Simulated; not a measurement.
Does relaxation matter for the field gradients of Li₃AlH₆?

Start: an entry of the Crystallography Open Database (COD), taken as it stands.

Space group R-3:H (No. 148); a = 8.0712, c = 9.5130 Å, γ = 120.00°.

| site | Wyckoff | site symmetry | x | y | z |
| --- | --- | --- | --- | --- | --- |
| Li | 18f | 1 | 0.9576 | 0.2260 | 0.2911 |
| Al7 | 3b | -3. | 0.0000 | 0.0000 | 0.5000 |
| Al8 | 3a | -3. | 0.0000 | 0.0000 | 0.0000 |
| H9 | 18f | 1 | 0.5000 | 0.1390 | 0.4340 |
| H15 | 18f | 1 | 0.1582 | 0.1820 | 0.3900 |

One atom of each set is listed; the run and its k-mesh use a cell of 20 atoms with edges of 5.64, 5.64, 5.64 Å.

Method: Kohn–Sham DFT, PBE, plane waves and PAW, scalar-relativistic, 420 eV cutoff, Γ-centred 5×5×5 k-points, Fermi–Dirac smearing 0.02 eV.

The largest force at the start is 0.16 eV/Å. Relaxing the ions at fixed cell moves them by 0.020 Å at most (atom 20, H) and 0.015 Å rms.

```json
{"site": "Li", "moved (Å)": "0.015", "first shell before": "6 H at 1.89–2.12 Å", "first shell after": "6 H at 1.91–2.11 Å", "V_zz before (10²¹ V/m²)": "-0.046", "η before": "0.77"}
{"site": "Al7", "moved (Å)": "0.000", "first shell before": "6 H at 1.73 Å", "first shell after": "6 H at 1.75 Å", "V_zz before (10²¹ V/m²)": "-0.39", "η before": "0.00"}
{"site": "Al8", "moved (Å)": "0.000", "first shell before": "6 H at 1.75 Å", "first shell after": "6 H at 1.75 Å", "V_zz before (10²¹ V/m²)": "0.58", "η before": "0.00"}
{"site": "H9", "moved (Å)": "0.013", "first shell before": "1 Al at 1.75 Å, 3 Li at 1.89–2.12 Å", "first shell after": "1 Al at 1.75 Å, 3 Li at 1.91–2.11 Å", "V_zz before (10²¹ V/m²)": "0.61", "η before": "0.11"}
{"site": "H15", "moved (Å)": "0.020", "first shell before": "1 Al at 1.73 Å, 3 Li at 1.95–2.05 Å", "first shell after": "1 Al at 1.75 Å, 3 Li at 1.95–2.05 Å", "V_zz before (10²¹ V/m²)": "0.64", "η before": "0.19"}
```

Q: What are V_zz and η after the relaxation?

A: 

```json
{"site": "Li", "V_zz after": "-0.048", "η after": "0.57", "change of V_zz": "0.00"}
{"site": "Al7", "V_zz after": "-0.42", "η after": "0.00", "change of V_zz": "-0.03"}
{"site": "Al8", "V_zz after": "0.64", "η after": "0.00", "change of V_zz": "+0.06"}
{"site": "H9", "V_zz after": "0.59", "η after": "0.11", "change of V_zz": "-0.02"}
{"site": "H15", "V_zz after": "0.59", "η after": "0.24", "change of V_zz": "-0.05"}
```

The largest change of V_zz is on Al8, from 0.58 to 0.64. In per cent, |V_zz| changes by +10 on Al, -8 to -2 on H (all sites that start above 0.5).

Cost: of two timed runs behind this (inputs of 20 atoms), the shorter took 14 s of wall time and the longer 30 s, on one thread of Arm Neoverse V1. Launch command: `dft run input.yaml --threads 1 --pin off --max-ram 2560MiB --backend cpu --events-out ev --progress --plain --runs-dir out`. The hosts were shared with other jobs. The program was a development build.
